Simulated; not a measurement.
# Co₃NiSb₁₂, space group R-3: a conversion between chain and input file

Program: an electronic-structure code, Python API.

Input file `co3nisb12.extxyz`:
```text
16
Lattice="6.49864207 3.75199275 2.64257419 -6.49864207 3.75199275 2.64257419 0.0 -7.5039855 2.64257419" Properties=species:S:1:pos:R:3:initial_magmoms:R:1 pbc="T T T"
Co    0.00000000   -3.75199275    1.32128710  1.80
Co    3.24932104    1.87599638    1.32128710  1.80
Co   -3.24932104    1.87599638    1.32128710  1.80
Ni    0.00000000    0.00000000    3.96386129  1.00
Sb    4.33267067    1.30183643    3.55806760  0.00
Sb   -4.33267067   -1.30183643    4.36965498  0.00
Sb   -2.20226632   -0.05384485    2.59649827  0.00
Sb    2.20226632    0.05384485    5.33122431  0.00
Sb   -1.03891191   -4.40312108    3.55806760  0.00
Sb    1.03891191    4.40312108    4.36965498  0.00
Sb    1.05450216    1.93414101    2.59649827  0.00
Sb   -1.05450216   -1.93414101    5.33122431  0.00
Sb   -3.29375875    3.10128465    3.55806760  0.00
Sb    3.29375875   -3.10128465    4.36965498  0.00
Sb    1.14776417   -1.88029616    2.59649827  0.00
Sb   -1.14776417    1.88029616    5.33122431  0.00
```

Notebook, run cell by cell (the value of a cell's last expression is shown):

```python
from dataclasses import dataclass

import dft as az
```

```python
@dataclass(frozen=True)
class RunConfig:
    xc: str = "PBEsol"
    ecut: int = 260
    width_ev: float = 0.01
    scf_tol: float = 1e-06
    n_empty: int = 4


opts = RunConfig()
```

```python
xtal = az.Crystal.from_extxyz("co3nisb12.extxyz")
```

```python
model = (
    xtal.calculation()
    .functional(opts.xc)
    .basis(opts.ecut, density_ratio=6)
    .kpoints(2)
    .occupations(az.OccupationsMethod.COLD, width=opts.width_ev)
    .spin(az.SpinTreatment.COLLINEAR)
    .scf(tolerance=opts.scf_tol, extra_bands=opts.n_empty)
    .phonons("dfpt", mesh=2)
)
text = model.to_yaml()
print(text)
print("sections:", sorted(model.input().to_dict()))
```

    crystal:
      lattice:
        - [6.49864207, 3.75199275, 2.64257419]
        - [-6.49864207, 3.75199275, 2.64257419]
        - [0.0, -7.5039855, 2.64257419]
      atoms:
        - { symbol: Co, position: [6.306981513875864e-10, 6.306981513875864e-10, 0.5000000006306982], spin: 1.8 }
        - { symbol: Co, position: [0.5000000012374981, 4.681065961354162e-10, 1.8648976198237004e-10], spin: 1.8 }
        - { symbol: Co, position: [4.681065961354162e-10, 0.5000000012374981, 1.8648976198237004e-10], spin: 1.8 }
        - { symbol: Ni, position: [0.5000000006306982, 0.5000000006306982, 0.5000000006306982], spin: 1.0 }
        - { symbol: Sb, position: [0.8399940015959304, 0.17329000046296755, 0.33315600082329183], spin: 0.0 }
        - { symbol: Sb, position: [0.16000599966546597, 0.8267100007984288, 0.6668440004381045], spin: 0.0 }
        - { symbol: Sb, position: [0.15568900061607213, 0.4945700001046315, 0.3323050006328403], spin: 0.0 }
        - { symbol: Sb, position: [0.8443110006453242, 0.5054300011567648, 0.667695000628556], spin: 0.0 }
        - { symbol: Sb, position: [0.1732900010184023, 0.3331560005317437, 0.8399940013320437], spin: 0.0 }
        - { symbol: Sb, position: [0.826710000242994, 0.6668440007296527, 0.16000599992935263], spin: 0.0 }
        - { symbol: Sb, position: [0.4945700009472426, 0.33230500025302834, 0.15568900015327294], spin: 0.0 }
        - { symbol: Sb, position: [0.5054300003141536, 0.667695001008368, 0.8443110011081234], spin: 0.0 }
        - { symbol: Sb, position: [0.3331560010372486, 0.839994001118087, 0.1732900007268542], spin: 0.0 }
        - { symbol: Sb, position: [0.6668440002241478, 0.16000600014330935, 0.8267100005345421], spin: 0.0 }
        - { symbol: Sb, position: [0.33230500055962064, 0.1556890002264926, 0.49457000056743067], spin: 0.0 }
        - { symbol: Sb, position: [0.6676950007017757, 0.8443110010349038, 0.5054300006939656], spin: 0.0 }
    basis:
      ecutwfc: 260.0
      ecutrho_ratio: 6
    kpoints:
      mp_grid:
        grid: [2, 2, 2]
    hamiltonian:
      xc: pbesol
    magnetization:
      spin_polarized: true
    scf:
      n_extra_bands: 4
      convergence:
        dr2_threshold: 1.0e-06
      occupations:
        method: cold
        width: 0.01
    phonons:
      method: dfpt
      qmesh: [2, 2, 2]
    
    sections: ['basis', 'crystal', 'hamiltonian', 'kpoints', 'magnetization', 'phonons', 'scf']

The input is only written out: it wasn't run, and its settings aren't tested. The structure comes from a database and needn't be a stable phase.

Timing: the run behind this (16 atoms in its input) took 0.4 s of wall time on one thread of Arm Neoverse V2. The host was shared, and the program was a development build.
